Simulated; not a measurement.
Input and command of a plane-wave DFT calculation:

```yaml
crystal:
  lattice:
    - [0.0, 2.2815, 2.2815]
    - [2.2815, 0.0, 2.2815]
    - [2.2815, 2.2815, 0.0]
  atoms:
    - { symbol: Nb, position: [0.0, 0.0, 0.0] }
    - { symbol: H, position: [0.2278574847, 0.2278574847, 0.2278574847] }
    - { symbol: H, position: [0.7278574847, 0.7278574847, 0.7278574847] }
basis:
  ecutwfc: 500
kpoints:
  mp_grid: { grid: [18, 18, 18] }
hamiltonian:
  xc: r2scan
scf:
  occupations: { method: gaussian, width: 0.15 }
output:
  forces: true
  stress: true
  eigenvalues: true
```

```bash
dft run input.yaml --threads 1 --pin off --max-ram 2560MiB --backend cpu --events-out ev --progress --plain --runs-dir out
```

Processor: Arm Neoverse V1, 1 thread, on a host shared with other jobs.

Estimate time, memory and problem size.

About 31 s on 1 thread of Arm Neoverse V1, with other jobs on the host, peak memory 0.58 GiB. It solves 12 bands at 580 k points (the mesh reduced by symmetry) with about 609 plane waves, in 6 SCF iterations.
